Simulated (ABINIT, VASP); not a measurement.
This is a calculation of KPdN for VASP 6.6.1. Atoms were shifted at random by some hundredths of an Å from the given cell, which wasn't relaxed again for these runs. The cell comes from a database or a generator and needn't be the stable form of this composition.

Contents of INCAR:

```
SYSTEM = KPdN
  ALGO = Normal
  EDIFF = 1E-7
  ENCUT = 520
  GGA = PE
  ISIF = 2
  ISMEAR = -1
  LASPH = .TRUE.
  LCHARG = .FALSE.
  LREAL = .FALSE.
  LWAVE = .FALSE.
  NBANDS = 33
  NELM = 100
  PREC = Accurate
  SIGMA = 0.05
```

KPOINTS

```
k-points
0
G
  7 3 7
  0 0 0
```

POSCAR

```
KPdN
1.0
    3.7630146902      0.0000000000      0.0000000000
    0.0000000000      9.0922024902      0.0000000000
   -0.0067437500      0.0000000000      3.7754295854
Pd K N
2 2 2
Direct
    0.4976460000      0.5008870000      0.4992240000
    0.4989510000     -0.0015780000      0.5075790000
    0.0013190000      0.7469820000     -0.0015240000
    0.0067990000      0.2507350000      0.0029830000
   -0.0066750000      0.5037440000      0.4934870000
    0.5068190000      0.0025060000     -0.0143570000
```

Potentials or basis: VASP PAW PBE potentials, release 64 (Pd, K_sv, N).

The run is started by

```console
$ cat potpaw_PBE.64/Pd/POTCAR potpaw_PBE.64/K_sv/POTCAR potpaw_PBE.64/N/POTCAR > POTCAR
$ mpirun -np 1 vasp_std > vasp.out
```

Set up the same calculation for ABINIT 10.8.3 (patched build). Potentials or basis there: JTH PAW PBE v2.0, cutoff 707 eV.

As run (cutoffs and basis follow the program's own potentials, and thresholds, step limits or extra output files can differ):

The input run.abi:

```
# Pseudopotentials
pp_dirpath "./"
pseudos "Pd.GGA_PBE-JTH.xml, K.GGA_PBE-JTH.xml, N.GGA_PBE-JTH.xml"

# Structure
acell 7.1110671674 17.1817725761 7.1345393009
rprim
     1.0000000000     0.0000000000     0.0000000000
     0.0000000000     1.0000000000     0.0000000000
    -0.0017862177     0.0000000000     0.9999984047
ntypat 3
znucl 46 19 7
natom 6
typat 1 1 2 2 3 3
xred
     0.4976460000     0.5008870000     0.4992240000
     0.4989510000    -0.0015780000     0.5075790000
     0.0013190000     0.7469820000    -0.0015240000
     0.0067990000     0.2507350000     0.0029830000
    -0.0066750000     0.5037440000     0.4934870000
     0.5068190000     0.0025060000    -0.0143570000
chkprim 0
chksymtnons 0
tolsym 1.0e-6

# Plane-wave basis
ecut 26.0
pawecutdg 48.0
pawxcdev 0
pawovlp 30

# k points
kptopt 1
ngkpt 7 3 7
nshiftk 1
shiftk 0.0 0.0 0.0

# Exchange and correlation
ixc 11

# Bands and occupations
nband 39
occopt 3
tsmear 0.05 eV

# SCF cycle
nstep 100
tolvrs 1.0e-9

# Output
iomode 3
prtwf 0
prtden 0
prteig 0
prtebands 0
enunit 2
```

Potentials or basis: JTH PAW PBE v2.0.

The run is started by

```bash
$ abinit run.abi > log 2>&1
```

Both were run:

|  | VASP | ABINIT |
| --- | --- | --- |
| Pressure | -0.6 GPa | -0.8 GPa |
| Largest force | 2.490 eV/Å | 2.422 eV/Å |

The potentials hold 48 and 64 valence electrons a cell.

Pressure is positive in compression.

Wall times: PBE single point in ABINIT, 27 min on one thread of Arm Neoverse V2. The hosts were shared with other jobs, which can slow a run.
